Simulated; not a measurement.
**Contact densities behind ⁷³Ge isomer shifts**

Computed with an electronic-structure code, PBEsol, all electrons solved with PAW datasets made for each crystal (scalar-relativistic, Gaussian nuclei). The density averaged over the nucleus is about 210,000 e/Å³, so differences from LaGe₂ (I41/amd)‡ are given.

Unmarked cells are as deposited in a crystallographic database; ‡ marks cells from a database of computed structures. A cell need not be the stable phase of its formula. Rows are drawn from cells with small computed forces and pressure, and only sets whose values lie well apart are shown.

```tsv
crystal	Å³/atom	spin	Δρ(0) (e/Å³)	Bader charge on Ge
LaGe₂ (I41/amd)‡	24.4	no	0.0	-0.67
Mg₂Ge (Fm-3m)‡	21.5	no	-15.7	-2.92
CaGe₂ (R-3m)‡	23.9	no	-7.5	-0.65
BaAlGe (P-6m2)‡	28.6	no	-13.5	-1.98
```

Bader charges come from the same cells on the default frozen-core PAW files.

**Question.** The isomer shift is α Δρ(0). For ⁷³Ge the nucleus is larger in its excited state. Order the crystals from the most positive shift to the most negative.

**Answer.** α is positive, so the highest density comes first: LaGe₂ (I41/amd)‡, CaGe₂ (R-3m)‡, BaAlGe (P-6m2)‡, Mg₂Ge (Fm-3m)‡.

Cost: 8 timed runs behind this (inputs of 3 to 6 atoms) took 6.6 to 72 s of wall time each (median 51 s), on 1 to 2 threads of Intel Xeon 6975P-C (Granite Rapids), where recorded. Some hosts were shared, and the program was a development build.
